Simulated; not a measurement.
SbAs:

```
Sb As
1.0
     2.03271    1.17359    3.71659
    -2.03271    1.17359    3.71659
     0.00000   -2.34718    3.71659
Sb As
1 1
Cartesian
  0.0000 0.0000 8.5954
  0.0000 0.0000 2.5544
```

The cell is a database's computed one.

Base run:

```yaml
Program: an electronic-structure code
Functional: LDA
Potentials_or_basis: built-in PAW
Cutoff: 420 eV
Density_cutoff: 1680 eV
k_mesh: 6 × 6 × 6
Occupations: fermi-dirac, width 0.05 eV
Spin: spin-orbit coupling, no magnetisation
```

Its results: band gap on the k mesh none (metal or under the smearing width); pressure -3.1 GPa; largest force 0.054 eV/Å.

Task: The run is repeated on the same cell with these changes: functional from LDA to PBEsol. What comes out?

Result: Band gap on the k mesh none (metal or under the smearing width); pressure -1.8 GPa; largest force 0.046 eV/Å.

PBEsol binds less tightly than LDA, so the same cell stands under more pressure.

Caveats: the PAW data sets come from PBE, with cores solved anew for the run's functional, which leaves a small shift of forces and pressure.

Not every run made on this cell is shown here.

Timing: of two timed runs behind this (inputs of 2 atoms), the shorter needed 20 s of wall time and the longer 43 s, on 2 threads of Intel Xeon Platinum 8259CL (Skylake/Cascade Lake) or Intel Xeon at 2.5 GHz (Skylake/Cascade Lake). The hosts were shared, so the times are rough. The program was a development build.
